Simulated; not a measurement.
# NbMoW (Fmm2): a series of runs

Runs on NbMoW. Level: PBEsol. Tasks: phonons, elastic constants.

Everything below comes from runs of the program. Logs are shortened: lines on timing, memory, paths and dates and some standing lists are left out, and cuts for length are marked.

## (1) Starting point

Symmetry: Fmm2, No. 42, orthorhombic system. Conventional cell: a = 3.209 Å, b = 4.546 Å, c = 13.616 Å, α = 90.00°, β = 90.00°, γ = 90.00°. W (site symmetry mm2) is surrounded by 2 Mo at 2.70 Å and 4 W at 2.78 Å and 2 Nb at 2.82 Å. Mo (site symmetry mm2) has 2 W at 2.70 Å and 4 Mo at 2.78 Å and 2 Nb at 2.81 Å as nearest neighbours. Nb (site symmetry mm2) is surrounded by 4 Nb at 2.78 Å and 2 Mo at 2.81 Å and 2 W at 2.82 Å.

The cell comes from a database or a generator and needn't be the stable form of this composition.

## (2) Phonons, PBEsol

input.yaml reads:

```yaml
crystal:
  lattice:
    - [0.0, 2.27316204, 6.80817098]
    - [1.60428321, 0.0, 6.80817098]
    - [1.60428321, 2.27316204, 0.0]
  atoms:
    - { symbol: W, position: [0.66307042, 0.66307042, 0.33692958] }
    - { symbol: Mo, position: [0.00325105, 0.00325105, 0.99674895] }
    - { symbol: Nb, position: [0.33367754, 0.33367754, 0.66632246] }
hamiltonian:
  xc: pbesol
  pseudopotentials: { kind: paw }
kpoints:
  mp_grid: { grid: [10, 10, 10] }
scf:
  occupations: { method: fermi_dirac, width: 0.05 }
phonons:
  method: dfpt
```

Potentials or basis: built-in PAW.

Launch:

```console
$ dft run input.yaml --threads 2 --pin off --max-ram 5632MiB --backend cpu --events-out ev --progress --plain --runs-dir out
```

What it wrote:

```text
Warning: crystal.symmetry: narrowed to the stabiliser of the run's FFT grids — unitary ops 4 → 1. A phonons.method: dfpt run fills in the rows of the dynamical matrix that it does not solve by its symmetry operations, which is exact only for operations that map its FFT grids onto themselves: filled in by any other, the frequencies could depend on the order in which like atoms are typed, or, by more than the grids' own error, on where the crystal sits among the grids' points. Excluded: 3 operations. The run can therefore solve more perturbations, solve them on more k-points, or both, and cost more. What has been solved is averaged at the end over the group as it would stand without this narrowing, so modes that an excluded operation of that group ties stay degenerate at the zone centre, at a listed wavevector and on phonons.qmesh. The frequencies solved at two wavevectors that only an excluded operation relates can part slightly; on phonons.qmesh the dispersion is of the mean of their matrices. Only the identity is left: no response is filled in by a spatial operation; time reversal, which moves no point of a grid, still pairs q with -q. The dense grid has 48×48×20 points. For the rotation: 3 operations, which mix axes that have unlike numbers of points; another cutoff seldom mends that. The grid is laid along the cell's vectors as typed: typing the cell on vectors that the crystal's rotations map onto one another may mend it. phonons.method: fd is no sure way round: it reduces its displacements by the same operations, its group is not narrowed and it draws no notice of that. dft run --dry-run shows the grid and draws this notice; the count of symmetry operations that it prints for the crystal is that of the run's own SCF. More: phonons.method in the input reference, under Limitations
Warning: RAYON_NUM_THREADS=2 ignored (pool sized by the plan → 2); use --threads N
Engine: dft, aarch64-unknown-linux-gnu
Pseudopotentials: kind: paw
Pseudopotential: W, paw, valence charge 14, recommended cutoff 420 eV (normal), W.paw
Pseudopotential: Mo, paw, valence charge 14, recommended cutoff 420 eV (normal), Mo.paw
Pseudopotential: Nb, paw, valence charge 13, recommended cutoff 420 eV (normal), Nb.paw
Functional definition: PBEsol
  exchange = pbesol_x
  correlation = pbesol_c
Crystal: 3 atoms, lattice volume = 49.656 Å³
Basis set: ecut = 420 eV, 965 PW (Γ), exchange–correlation on 96×96×40 points (8 copies of the dense FFT grid, shifted against one another)
Bands: 25, of which v1, the nominal top of the filled ones, is band 21 counted from 1 (20 counted from 0)
Symmetry: 4 space group operations
k-points: 504 of 1000 (irreducible under 1 space group operation, time reversal used)
Non-local potential: W, projectors of the file, l = 0: 3, l = 1: 2, l = 2: 2, l = 3: 1
Non-local potential: Mo, projectors of the file, l = 0: 3, l = 1: 2, l = 2: 2, l = 3: 1
Non-local potential: Nb, projectors of the file, l = 0: 3, l = 1: 2, l = 2: 2, l = 3: 1
PAW form: soft (Blöchl's): semilocal exchange-correlation on the pseudo side does not see the compensation charge
PAW frozen core: W, regenerated for the run's functional, and the local potential with it (the file was generated under x = pbe(κ = 0.804, μ = 0.2195149727645171), c = pbe(β = 0.06672455060314922))
PAW frozen core: Mo, regenerated for the run's functional, and the local potential with it (the file was generated under x = pbe(κ = 0.804, μ = 0.2195149727645171), c = pbe(β = 0.06672455060314922))
PAW frozen core: Nb, regenerated for the run's functional, and the local potential with it (the file was generated under x = pbe(κ = 0.804, μ = 0.2195149727645171), c = pbe(β = 0.06672455060314922))
PAW one-centre angular grid: W, 590 points (default); XC on 64 Gauss nodes
PAW one-centre angular grid: Mo, 590 points (default); XC on 64 Gauss nodes
PAW one-centre angular grid: Nb, 590 points (default); XC on 64 Gauss nodes
Initial density: superposition of atomic densities (neutral atoms: chi_scale 0, normalization atom), corrected by the library's trained network
Initial wavefunctions: pseudopotential atomic-orbital guess
Functional: x = pbesol(κ = 0.804, μ = 0.12345679012345678), c = pbesol(β = 0.046)
SCF iter   1: F=—  HF=-19649.681629 eV  |F-HF|=—  |Δ(HF+E_count)|=         —  Δρ=7.96e-3  dr2=1.24e-1  ethr=1.77e-3  ⟨swp⟩=5.1  Hψ=52456  notcnv=0
preconditioner: auto → Kerker (q_TF=auto, 2.643 Å⁻¹)  [metal: Δε(μ)=0.000 eV  Ē_g=4.509 eV  σ=0.050 eV  W_gap=0.00  n_scr=12 (ndim 8)  ℏωp=21.7 eV  f_vac=0.000  D(μ)=1.55/eV (n_scr^D=4)]
SCF iter   2: F=—  HF=-19649.673530 eV  |F-HF|=—  |Δ(HF+E_count)|=   8.10e-3  Δρ=3.88e-3  dr2=3.31e-2  ethr=3.03e-4  ⟨swp⟩=1.0  Hψ=16636  notcnv=0
SCF iter   3: F=—  HF=-19649.670613 eV  |F-HF|=—  |Δ(HF+E_count)|=   2.92e-3  Δρ=5.38e-4  dr2=3.99e-4  ethr=8.07e-5  ⟨swp⟩=1.3  Hψ=12863  notcnv=0
SCF iter   4: F=—  HF=-19649.670501 eV  |F-HF|=—  |Δ(HF+E_count)|=   1.12e-4  Δρ=1.16e-4  dr2=3.20e-5  ethr=9.74e-7  ⟨swp⟩=2.2  Hψ=17053  notcnv=0
SCF iter   5: F=—  HF=-19649.670497 eV  |F-HF|=—  |Δ(HF+E_count)|=   4.01e-6  Δρ=3.31e-5  dr2=1.06e-6  ethr=7.81e-8  ⟨swp⟩=2.1  Hψ=15290  notcnv=0
SCF iter   6: F=—  HF=-19649.670498 eV  |F-HF|=—  |Δ(HF+E_count)|=   4.15e-8  Δρ=4.66e-6  dr2=1.06e-8  ethr=2.59e-9  ⟨swp⟩=2.1  Hψ=15940  notcnv=0  defer=25
SCF iter   7: F=—  HF=-19649.670498 eV  |F-HF|=—  |Δ(HF+E_count)|=   2.75e-9  Δρ=9.99e-7  dr2=6.20e-10  ethr=2.58e-11  ⟨swp⟩=2.1  Hψ=18868  notcnv=0  defer=25
SCF iter   8: F=—  HF=-19649.670498 eV  |F-HF|=—  |Δ(HF+E_count)|=  9.09e-11  Δρ=1.56e-7  dr2=2.35e-11  ethr=1.51e-12  ⟨swp⟩=2.2  Hψ=17577  notcnv=0  defer=25
SCF iter   9: F=-19649.670498 eV  HF=-19649.670498 eV  |F-HF|=1.46e-11  |Δ(HF+E_count)|=  1.09e-11  Δρ=3.87e-8  dr2=2.86e-12  ethr=1.00e-12  ⟨swp⟩=5.3  Hψ=50227  notcnv=0
the search or the solves at the SCF's close seem to have found levels that the self-consistency loop had missed (the run counts 2). By its estimate they hold under 1e-12 electrons; where the run keeps them, the occupations were computed again with them
SCF 1 converged in 9 iterations: F = -19649.670498 eV  dr2 = 2.86e-12
DFPT response loops at Γ: preconditioner auto → Kerker (q_TF=auto, 2.643 Å⁻¹) (partly filled bands, converged f_vac=0.000); β = 1.00, the filter's whole step (`scf.mixing.beta` (0.50) is not read by the response loops under this deck's `scf.mixing.preconditioner`; to damp them name `kerker` or `kerker_dos`, under which they read `scf.mixing.beta`, and type it under 1.00, their step now; both keys bind the ground state too); Broyden in place of MSR1
SCF converged after 9 iterations
Free energy (F): -19649.670498 eV
Harris-Foulkes:  -19649.670498 eV  (|F-HF|=1.46e-11)
Internal energy: -19649.658102 eV  (E = F + TS)
E sigma→0 (E₀):  -19649.664300 eV
Entropy (-TS):   -0.012395 eV (-4.132 meV/atom)
Fermi energy:    19.930137 eV
--- Per-component energies (eV) ---
  E_band       = -218.387973
  E_kinetic    = 1284.684858
  E_local      = -2129.886617  (includes V_loc(G=0)·N_el)
  E_nonlocal   = 269.065317
  E_hartree    = 708.882921
  E_xc         = -621.737516
  E_vxc        = -679.154833  (∫ρ·V_xc dr)
  E_paw        = -14597.408084  (= ΣΔE_a)
  E_vpaw       = -380.862537  (= ΣTr[D̂ρ^β])
  E_aug_tail   = -0.000021  (compensation charges beyond the density's cutoff)
  E_ewald      = -4563.878760
  E_core_change = 0.619800  (= ΣΔE_core)
  E_smearing   = -0.012395  (= −TS)
  E_closure    = 0.000000  (closes the sum)
  Σ components = -19649.670498   (vs F -19649.670498, Δ=0.00e0)
--- Band table (eV; the first three rows and the last of 504) ---
  k-point 0: bands = ["-53.6857", "-40.7359", "-34.3069", "-18.0078", "-17.6111", "-17.4076", "-14.8398", "-14.4515", "-14.2756", "-10.4512", "-9.8380", "-9.5901", "12.2480", "14.9506", "15.7718", "17.3513", "18.0756", "19.2865", "19.3402", "19.3902", "19.5686", "19.8443", "21.7895", "21.9494", "22.3359"]
  k-point 1: bands = ["-53.6803", "-40.7258", "-34.2908", "-17.9971", "-17.6600", "-17.4464", "-14.8281", "-14.5011", "-14.3143", "-10.4377", "-9.9158", "-9.6466", "12.5915", "15.2553", "16.0652", "17.3888", "18.1132", "18.8107", "19.1973", "19.3474", "19.4399", "19.8110", "21.6237", "21.8072", "22.2539"]
  k-point 2: bands = ["-53.6663", "-40.6992", "-34.2484", "-17.9694", "-17.8357", "-17.4949", "-14.8003", "-14.6848", "-14.3567", "-10.4017", "-10.1971", "-9.7066", "13.5037", "15.8931", "16.5777", "17.4007", "18.0422", "18.3331", "18.6420", "19.0030", "19.1461", "20.7186", "21.3992", "21.6734", "22.1639"]
  k-point 503: bands = ["-53.6294", "-40.6288", "-34.1352", "-18.3512", "-17.8955", "-17.5367", "-15.2199", "-14.7340", "-14.3911", "-10.9788", "-10.3014", "-9.7578", "14.8657", "15.6483", "16.3682", "17.2581", "17.3829", "17.8802", "19.3269", "19.5755", "21.6564", "21.7724", "22.2230", "22.6154", "23.1506"]
--- Phonons (Γ-DFPT): 9 representative perturbations + reference, on 504 of 1000 k-points (Σ response iterations 27) ---
  ASR residual: 3.089e-4 → 0.000e0 eV/Å²; symmetrization residual: 1.776e-5 eV/Å²
  The last average, over the group as it would stand without the narrowing to the FFT grids, took up to 2.294e-6 eV/Å² of the zone centre's force constants
  ASR residual per site (eV/Å²): 2.29e-4 3.09e-4 1.85e-4
  Γ frequencies (cm⁻¹): 0.00 0.00 0.00 128.80 141.75 147.05 168.47 194.15 221.76
  non-analytic LO–TO correction: not included (Born effective charges unavailable; polar crystals: no LO–TO splitting at Γ)
```

Run time: 6.7 min. Hardware: 2 threads of Arm Neoverse V2, shared host; peak memory 2 GiB.

What came out:

```
Free energy                   : -19649.6705 eV
Band gap on the k mesh        : none (metal or under the smearing width)
Highest phonon frequency at Γ : 222 cm⁻¹
```

Levels at points of the mesh, in eV from the Fermi level:
```
              k point  band 19  band 20  band 21  band 22  band 23  band 24
   (0.00, 0.00, 0.00)    -0.59    -0.54    -0.36    -0.09     1.86     2.02
  (0.00, 0.00, -0.50)    -0.60    -0.35     1.73     1.84     2.29     2.69
  (0.00, -0.50, 0.00)    -0.60    -0.35     1.73     1.84     2.29     2.69
 (0.00, -0.50, -0.50)    -1.11    -0.91     0.88     1.27     4.31     5.12
  (-0.50, 0.00, 0.00)    -0.60    -0.35     1.73     1.84     2.29     2.69
 (-0.50, 0.00, -0.50)     1.71     1.77     1.86     2.12     2.36     2.88
 (-0.50, -0.50, 0.00)    -0.74    -0.61     0.02     1.23     1.45     1.81
(-0.50, -0.50, -0.50)    -0.60    -0.35     1.73     1.84     2.29     2.69
```

Phonon frequencies in cm⁻¹ (negative: imaginary):
| q point | frequencies |
| --- | --- |
| (0.000, 0.000, 0.000) | 0 0 0 129 142 147 168 194 222 |

Caveat: the PAW data sets come from PBE, with cores solved anew for the run's functional, which leaves a small shift of forces and pressure. The run has no spin-orbit coupling, so splittings on W are missing.

## (3) Elastic constants, PBEsol

input.yaml, as its differences from that of step 2:

```diff
@@ -16,3 +16,7 @@
   occupations: { method: fermi_dirac, width: 0.05 }
-phonons:
-  method: dfpt
+output:
+  forces: true
+  stress: true
+elastic:
+  mode: clamped_ion
+  stencil: two_point
```

Potentials or basis: built-in PAW.

Launch:

```console
$ dft run input.yaml --threads 2 --pin off --max-ram 5632MiB --backend cpu --events-out ev --progress --plain --runs-dir out
```

What it wrote:

```text
Warning: RAYON_NUM_THREADS=2 ignored (pool sized by the plan → 2); use --threads N
Engine: dft, aarch64-unknown-linux-gnu
Pseudopotentials: kind: paw
Pseudopotential: W, paw, valence charge 14, recommended cutoff 420 eV (normal), W.paw
Pseudopotential: Mo, paw, valence charge 14, recommended cutoff 420 eV (normal), Mo.paw
Pseudopotential: Nb, paw, valence charge 13, recommended cutoff 420 eV (normal), Nb.paw
Functional definition: PBEsol
  exchange = pbesol_x
  correlation = pbesol_c
Crystal: 3 atoms, lattice volume = 49.656 Å³
Basis set: ecut = 420 eV, 965 PW (Γ), exchange–correlation on 100×96×40 points (8 copies of the dense FFT grid, shifted against one another)
Bands: 25, of which v1, the nominal top of the filled ones, is band 21 counted from 1 (20 counted from 0)
Symmetry: 4 space group operations
Space group: Fmm2 (ITA 42), of the structure as read, at distance tolerance 3.7e-5 Å
k-points: 171 of 1000 (time reversal used)
Non-local potential: W, projectors of the file, l = 0: 3, l = 1: 2, l = 2: 2, l = 3: 1
Non-local potential: Mo, projectors of the file, l = 0: 3, l = 1: 2, l = 2: 2, l = 3: 1
Non-local potential: Nb, projectors of the file, l = 0: 3, l = 1: 2, l = 2: 2, l = 3: 1
PAW form: soft (Blöchl's): semilocal exchange-correlation on the pseudo side does not see the compensation charge
PAW frozen core: W, regenerated for the run's functional, and the local potential with it (the file was generated under x = pbe(κ = 0.804, μ = 0.2195149727645171), c = pbe(β = 0.06672455060314922))
PAW frozen core: Mo, regenerated for the run's functional, and the local potential with it (the file was generated under x = pbe(κ = 0.804, μ = 0.2195149727645171), c = pbe(β = 0.06672455060314922))
PAW frozen core: Nb, regenerated for the run's functional, and the local potential with it (the file was generated under x = pbe(κ = 0.804, μ = 0.2195149727645171), c = pbe(β = 0.06672455060314922))
PAW one-centre angular grid: W, 590 points (default); XC on 64 Gauss nodes
PAW one-centre angular grid: Mo, 590 points (default); XC on 64 Gauss nodes
PAW one-centre angular grid: Nb, 590 points (default); XC on 64 Gauss nodes
Initial density: superposition of atomic densities (neutral atoms: chi_scale 0, normalization atom), corrected by the library's trained network
[... 172 lines left out ...]
  k-point 2: bands = ["-53.6663", "-40.6992", "-34.2484", "-17.9694", "-17.8357", "-17.4949", "-14.8003", "-14.6848", "-14.3567", "-10.4017", "-10.1971", "-9.7066", "13.5037", "15.8931", "16.5777", "17.4007", "18.0422", "18.3331", "18.6420", "19.0030", "19.1461", "20.7186", "21.3992", "21.6734", "22.1639"]
  k-point 170: bands = ["-53.6857", "-40.7359", "-34.3069", "-18.0119", "-17.6112", "-17.4076", "-14.8289", "-14.4512", "-14.2756", "-10.4614", "-9.8384", "-9.5901", "12.7602", "14.4318", "15.3014", "17.1710", "18.5974", "19.0605", "19.1906", "19.3228", "19.9495", "21.1596", "21.3775", "21.7368", "21.9259"]
--- Elastic constants: 6 strain directions × 2 members + reference (group order 4) ---
  dense FFT box of the reference and of every strained cell: 50×48×20
  strains applied: 11, 22, 33, 23, 13, 12; error gains: componentwise 1.00 (the most a stress slope's error grows in a printed constant), spectral 1.00 (1 for all six strains in a standard setting)
  C = ∂σ_k/∂η_j (tension-positive GPa; Voigt order 11 22 33 23 13 12):
       410.209    145.499    140.995      0.000      0.000      0.000
       145.751    344.233    196.756      0.000      0.000      0.000
       141.072    196.607    367.622      0.000      0.000      0.000
         0.000      0.000      0.000    137.152      0.000      0.000
         0.000      0.000      0.000      0.000     89.727      0.000
         0.000      0.000      0.000      0.000      0.000     78.768
  reference stress σ⁰ (GPa):      7.191      6.980      7.107     -0.000     -0.000     -0.000
  C* (energy form; C + prestress term) asymmetry max|C*_kj − C*_jk| = 4.080e-2 GPa — a small one proves nothing (zero by symmetry where the batch's group is 432, −43m or m−3m); a large one is finite-difference/SCF noise where every solve meets its electron count
  moduli (Voigt/Reuss/Hill, GPa): K = 232.08/231.96/232.02   G = 103.71/97.58/100.64   E = 263.79   ν = 0.311
  mechanically stable: yes (min eigenvalue of sym C = 78.77 GPa)
  strain η (Voigt 11):  stress-route row diagonal C_11 = 410.21 GPa, energy-path curvature d²(F+E_count+ΔE)/dδ²/Ω₀ = 410.22 GPa
         δ    σ_11 (GPa)             F (eV)   n_scf  n_hpsi   n_pw
    -2.000e-3       6.3651      -19649.6746999       9   71545    994
     2.000e-3       8.0059      -19649.6657847       5   55396    996
  strain η (Voigt 22):  stress-route row diagonal C_22 = 344.23 GPa, energy-path curvature d²(F+E_count+ΔE)/dδ²/Ω₀ = 344.25 GPa
         δ    σ_22 (GPa)             F (eV)   n_scf  n_hpsi   n_pw
    -2.000e-3       6.2863      -19649.6746122       9   72298    994
     2.000e-3       7.6632      -19649.6659597       5   55600    994
  strain η (Voigt 33):  stress-route row diagonal C_33 = 367.62 GPa, energy-path curvature d²(F+E_count+ΔE)/dδ²/Ω₀ = 367.61 GPa
         δ    σ_33 (GPa)             F (eV)   n_scf  n_hpsi   n_pw
    -2.000e-3       6.3678      -19649.6746748       9   72470    994
     2.000e-3       7.8382      -19649.6658648       6   57404    995
  strain η (Voigt 23):  stress-route row diagonal C_44 = 137.15 GPa, energy-path curvature d²(F+E_count+ΔE)/dδ²/Ω₀ = 133.63 GPa
         δ    σ_23 (GPa)             F (eV)   n_scf  n_hpsi   n_pw
    -2.000e-3      -0.2743      -19649.6704151       7  107851    994
     2.000e-3       0.2743      -19649.6704151       5   97031    994
  strain η (Voigt 13):  stress-route row diagonal C_55 = 89.73 GPa, energy-path curvature d²(F+E_count+ΔE)/dδ²/Ω₀ = 86.14 GPa
         δ    σ_13 (GPa)             F (eV)   n_scf  n_hpsi   n_pw
    -2.000e-3      -0.1795      -19649.6704434       7  112818    995
     2.000e-3       0.1795      -19649.6704434       6   91539    995
  strain η (Voigt 12):  stress-route row diagonal C_66 = 78.77 GPa, energy-path curvature d²(F+E_count+ΔE)/dδ²/Ω₀ = 75.23 GPa
         δ    σ_12 (GPa)             F (eV)   n_scf  n_hpsi   n_pw
    -2.000e-3      -0.1575      -19649.6704515       7  111836    995
     2.000e-3       0.1575      -19649.6704515       5   95509    995
```

Wall time 2.9 min (2 threads of Arm Neoverse V2, shared host); peak memory 0.71 GiB.

Results:

| Quantity | Value |
| --- | --- |
| Free energy | -19649.6705 eV |
| Pressure | -7.1 GPa |
| Largest force | 0.173 eV/Å |
| Band gap on the k mesh | none (metal or under the smearing width) |
| Voigt bulk modulus | 232 GPa |

Forces on the atoms (eV/Å):
```
W    0.000  0.000  0.173
Mo   0.000  0.000 -0.151
Nb   0.000  0.000 -0.021
```

Elastic tensor in Voigt notation (GPa, ions clamped, in the Cartesian axes of the cell as first typed):
```
410 146 141   0   0   0
146 344 197   0   0   0
141 197 368   0   0   0
  0   0   0 137   0   0
  0   0   0   0  90   0
  0   0   0   0   0  79
```

Caveat: the cell is more than 3 GPa from zero pressure, which shifts response properties; elastic constants of metals need much finer meshes, so these are rough; the PAW data sets come from PBE, with cores solved anew for the run's functional, which leaves a small shift of forces and pressure. Spin-orbit coupling is left out, which matters for the levels of W.
